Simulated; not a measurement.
**Strain response of MnBr$_{2}$**

Level of theory: DFT r2SCAN, scalar-relativistic, plane waves, PAW. Settings: 500 eV cutoff, 6×6×4 k-mesh, Gaussian smearing of 0.02 eV, collinear spin.

Reference structure (relaxed):

```xyz
3
Lattice="3.8697 0.0000 0.0000 -1.9348 3.3512 0.0000 0.0000 0.0000 6.5054" Properties=species:S:1:pos:R:3 pbc="T T T"
Mn    0.0000    0.0000    0.0000
Br    0.0000    2.2342    1.5081
Br    1.9348    1.1171    4.9974
```

Deformation: uniaxial strain along c, with the lengths of a and b and the atoms relaxed and the angles held, all within the symmetry that the strain leaves. Energies are extrapolated to zero smearing. Gaps are generalised Kohn–Sham gaps over the whole zone.

With moments and this functional the run may sit in a state above the lowest one.

```
strain (%)  ΔE (meV/atom) a (Å) b (Å) c (Å) gap (eV) moment (μB/cell)
      -3.0            1.2  3.878  3.878  6.310      2.62              5.00
      -2.0            0.6  3.876  3.876  6.375      2.62              5.00
      -1.0            0.2  3.873  3.873  6.440      2.63              5.00
      +0.0            0.0  3.870  3.870  6.505      2.63              5.00
      +1.0            0.0  3.868  3.868  6.570      2.63              5.00
      +2.0            0.2  3.866  3.866  6.636      2.64              5.00
      +3.0            0.6  3.866  3.866  6.701      2.64              5.00
```

What stiffness (1/V) d²E/dε² at zero strain does a cubic fit over all points give?

A cubic fit gives (1/V) d²E/dε² = 11 GPa at zero strain (Young's modulus along this axis, angles held).

How does the free axis a answer a small strain?

Between the innermost points its strain is -0.06 times the applied one.

How fast does the gap move with strain on either side?

2 meV per percent on the compressed side and 3 meV per percent on the stretched side; it is indirect at -1.0 %, indirect at zero and indirect at +1.0 %.

Time and hardware: 14 of the runs behind this (inputs of 3 atoms) took 20 s to 2.9 min of wall time each (median 37 s), on one thread of Arm Neoverse V2 or Intel Xeon Platinum 8259CL (Skylake/Cascade Lake). Of these: r2SCAN single point, 20 s; r2SCAN cell relaxation (6 runs), 1.8 to 2.9 min each. Launch command: `dft run input.yaml --threads 1 --pin off --max-ram 2560MiB --backend cpu --events-out ev --progress --plain --runs-dir out`. The times give a sense of scale, and aren't a controlled comparison. The hosts were shared, so the times are rough. The program was a development build.
